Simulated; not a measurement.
Input and command of a plane-wave DFT calculation:

```yaml
crystal:
  lattice:
    - [4.2755680576, 0.0, 0.0]
    - [-2.1377840288, 3.7027505535, 0.0]
    - [0.0, 0.0, 4.8437025]
  atoms:
    - { symbol: Ca, position: [0.3333333333, 0.6666666667, 0.0] }
    - { symbol: Ga, position: [0.0, 0.0, 0.6164] }
    - { symbol: Sn, position: [0.6666666667, 0.3333333333, 0.4465] }
    - { symbol: H, position: [0.0, 0.0, 0.964] }
basis:
  ecutwfc: 420
kpoints:
  mp_grid: { grid: [12, 12, 8] }
hamiltonian:
  xc: pbesol
scf:
  occupations: { method: gaussian, width: 0.03 }
output:
  forces: true
  stress: true
  eigenvalues: true
```

```bash
dft run input.yaml --threads 1 --pin off --max-ram 2560MiB --backend cpu --events-out ev --progress --plain --runs-dir out
```

Processor: Arm Neoverse V2, 1 thread, on a host shared with other jobs.

**Question.** Estimate time, memory and problem size.

**Answer.** About 25 s on 1 thread of Arm Neoverse V2, on a shared host, peak memory 0.51 GiB. It solves 23 bands at 131 k points (the mesh reduced by symmetry) with about 1487 plane waves, in 7 SCF iterations.
